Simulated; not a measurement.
AlRh:

```
Rh Al
1.0
     2.97732    0.00000    0.00000
     0.00000    2.97732    0.00000
     0.00000    0.00000    2.97732
Rh Al
1 1
Direct
  0.50000 0.50000 0.50000
  0.00000 0.00000 0.00000
```

The cell comes from a database or a generator and needn't be the stable form of this composition.

Base run:

* Program: an electronic-structure code
* Functional: BLYP
* Potentials or basis: built-in PAW
* Cutoff: 420 eV (not typed: the program's choice for these potentials)
* k mesh: 9 × 9 × 9
* Occupations: fermi-dirac, width 0.05 eV
* Spin: no spin polarisation

Its results: band gap on the k mesh none (metal or under the smearing width); pressure 11.6 GPa.

Problem. The run is repeated on the same cell with these changes: functional from BLYP to revPBE. What comes out?

Solution. Band gap on the k mesh none (metal or under the smearing width); pressure 7.6 GPa.

Caveats: the PAW data sets come from PBE, with cores solved anew for the run's functional, which leaves a small shift of forces and pressure.

Wall time of the runs with 2 atoms in the input: revPBE band structure, 0.85 s; BLYP band structure, 0.92 s. They ran on 2 threads of Arm Neoverse V2. The times give a sense of scale, and aren't a controlled comparison. The hosts were shared, and the program was a development build.
